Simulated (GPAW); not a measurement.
Set up this calculation in GPAW 26.7.0, as an ASE script.

```
Task                : relaxation of cell and atoms
Functional          : LDA
Potentials or basis : the program's PAW data sets (release 1.2.1) made for this functional
Cutoff              : 600 eV
Basis               : pw
k mesh              : 7 × 7 × 7
Occupations         : fermi-dirac, width 0.05 eV
Spin                : collinear spin, ferromagnetic start
Starting moments    : [4.0, 0.0] μB
Maxiter             : 150
Optimizer           : BFGS
Fmax                : 0.02 eV/Å
Max steps           : 60
Convergence         : density=1e-05 forces=0.0001
```

The structure of MnS lies in POSCAR:

```
MnS
1.0
    1.8299960138      1.0565486912      2.9709202777
   -1.8299960138      1.0565486912      2.9709202777
    0.0000000000     -2.1130973823      2.9709202777
Mn S
1 1
Direct
    0.0000000000      0.0000000000      0.0000000000
    0.5000000000      0.5000000000      0.5000000000
```

The cell is a database's computed one.

These files were run (other wordings do the same):

run.py

```python
from ase.filters import FrechetCellFilter
from ase.io import read, write
from ase.optimize import BFGS
from gpaw import GPAW, PW

atoms = read('POSCAR')
atoms.set_initial_magnetic_moments([4.0, 0.0])

calc = GPAW(mode=PW(600),
            xc='LDA',
            kpts={'size': (7, 7, 7), 'gamma': True},
            occupations={'name': 'fermi-dirac', 'width': 0.05},
            nbands=21,
            convergence={'density': 1e-05, 'forces': 0.0001},
            maxiter=150,
            txt='gpaw.txt')
atoms.calc = calc
opt = BFGS(FrechetCellFilter(atoms), trajectory='relax.traj', logfile='-')
done = opt.run(fmax=0.02, steps=60)
calc.write('gs.gpw')
write('result.traj', atoms)
print('Converged:', done)
print('Cell:', atoms.cell.cellpar().round(4))
print('Volume:', round(atoms.get_volume(), 4))
print(atoms.get_scaled_positions().round(5))
```

Potentials or basis: the program's PAW data sets (release 1.2.1) made for this functional, pw.

Command:

```bash
$ OMP_NUM_THREADS=1 python run.py
```

It gave:

```json
{"Relaxed volume": "13.68 Å³/atom", "Relaxed cell": "a = 3.380 Å, b = 3.380 Å, c = 3.380 Å, α = 60.10°, β = 60.10°, γ = 60.10°", "Space group after relaxing (to 0.05 Å)": "Fm-3m (No. 225)", "Energy gained by relaxing": "142.5 meV/atom", "Ionic steps": "6", "Pressure after relaxing": "0.0 GPa", "Band gap on the k mesh": "none (metal or under the smearing width)", "Net moment": "3.40 μB per cell", "Site moments": "Mn +3.12; S +0.05 μB"}
```

Caveat: each step starts from the last one's moments, so a moment once lost doesn't come back; the real-space grid changes only in steps as the cell moves; the volume moved by over 15 % at a fixed basis, so the end points are rough; a cell with one magnetic atom can't hold antiferromagnetic order, which such compounds often take; semilocal functionals often make such compounds metallic where correlation or magnetic order opens a gap, which also shifts bond lengths.

Wall time 2.8 min on 1 thread of Arm Neoverse V2, on a shared host, peak memory 0.28 GiB.
